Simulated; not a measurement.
HfMo2, space group Fd-3m, an SCF with error handling

Computed with the DFT code, driven from Python.

The script, `robust.py`:
```python
"""Stop the SCF of HfMo2 from a callback once the residual is small."""

import logging
import sys

import dft as az

logging.basicConfig(stream=sys.stdout, format="%(levelname)s %(message)s")
log = logging.getLogger("calc")
log.setLevel(logging.INFO)

SETTINGS = {
    "k_spacing": 0.38,
    "smearing": "Fermi-Dirac",
    "tolerance": 1e-06,
}

hfmo2 = (
    az.Lattice.from_parameters(5.342192, 5.342192, 5.342192, alpha=60.0, beta=60.0, gamma=60.0)
    .atom("Hf", (0.0, 0.0, 0.0))
    .atom("Hf", (0.25, 0.25, 0.25))
    .atom("Mo", (0.625, 0.625, 0.625))
    .atom("Mo", (0.125, 0.625, 0.625))
    .atom("Mo", (0.625, 0.625, 0.125))
    .atom("Mo", (0.625, 0.125, 0.625))
)

calc = hfmo2.calculation()
calc = calc.functional(az.Functional.PBESOL)
calc = calc.accuracy("low").kpoints(spacing=SETTINGS["k_spacing"])
calc = calc.occupations(SETTINGS["smearing"]).scf(tolerance=SETTINGS["tolerance"])

token = az.CancelToken()


def watch(event):
    if event["event"] == "scf_iter":
        row = event["data"]
        log.info(f"iteration {row['iter']:2d}  Harris-Foulkes {row['harris_foulkes_ev']:.5f} eV  residual {row['dr2_ev']:.2e} eV")
        if row["dr2_ev"] < 1e-4:
            token.cancel()


try:
    calc.session().plan().execute(on_event=watch, cancel=token)
    log.info("finished before the stop was seen")
except az.CancelledError:
    log.info("stopped by the token")
```

```console
$ python robust.py
DeckWarning: basis.ecutwfc = 420 eV, auto-derived from the records' recommended cutoffs: set by Hf (normal level)
INFO iteration  1  Harris-Foulkes -50786.98189 eV  residual 6.11e-02 eV
INFO iteration  2  Harris-Foulkes -50786.96603 eV  residual 1.87e-02 eV
INFO iteration  3  Harris-Foulkes -50786.95909 eV  residual 2.27e-04 eV
INFO iteration  4  Harris-Foulkes -50786.95892 eV  residual 7.92e-05 eV
INFO stopped by the token
```
(Warnings from the package without file and line.)

What to keep in mind:
- These settings explore the input space; cutoff and mesh may be short of convergence.
- Spin-orbit coupling, which matters for elements this heavy, is left out.
- The structure is a deposited one; some such entries were measured under pressure or heat, so a shift against it needn't be the functional's error alone.
- Finished in 2.4 s on 1 thread of Intel(R) Xeon(R) 6975P-C (Granite Rapids), on a shared host, peak memory 0.45 GiB.

(Lines on the test bed's own set-up are left out of the output.)
